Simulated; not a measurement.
What DFT gives for ThAs₂

```
As Th
1.0
     4.08071    0.00000    0.00000
     0.00000    4.08071    0.00000
     0.00000    0.00000    8.56390
As Th
4 2
Cartesian
  0.0000 0.0000 0.0000
  2.0404 2.0404 0.0000
  2.0404 0.0000 5.4809
  0.0000 2.0404 3.0830
  2.0404 0.0000 2.3979
  0.0000 2.0404 6.1660
```

Single point with PBE, no spin polarisation. Cutoff 420 eV, PAW datasets, 8×8×4 Γ-centred k mesh, fermi-dirac filling (width 0.0309 eV).

Q: Is the cell too large or too small?

A: The pressure is 2.1 GPa (compression positive), so with the atoms held at these fractions the cell would first expand. The principal stresses 0.5, 2.8, 2.8 GPa differ, so its shape would change too.

Q: Is there a gap?

A: It is a metal, with about 2.2 states/eV a cell as the mean within 0.25 eV of the Fermi level, mostly As p (65 %) and Th f (18 %).

Q: Describe some of the short contacts.

A: As–As at 2.89 Å: least valence density 0.26 e/Å³ and ELF 0.46 there. As–Th at 2.97 Å: least valence density 0.32 e/Å³ and ELF 0.35 there. These are pseudo-fields; inside the PAW spheres they differ from the all-electron ones.

Q: Give the Bader charges.

A: Bader charges in e: Th +1.81, As -1.24 to -0.57. In the mean Th gives up most and As takes most.

Q: Which atom feels the largest force, and which way?

A: The largest is on As3 (and as large on other atoms): 0.14 eV/Å, components (0.00, 0.00, -0.14). It makes 103° with the line to a nearest neighbour, Th6 at 2.97 Å.

Q: What is the formation energy?

A: -1.04 eV an atom against the elements' usual phases (free molecules for gases, crystals otherwise, with no correction for O₂ or N₂), so it is bound against them; other compounds may still compete. Relaxing would lower it.

Origin: a database entry at a rescaled volume.

Time and hardware: the run behind this (6 atoms in its input) took 75 s of wall time on one thread (processor not recorded). The program was a development build.
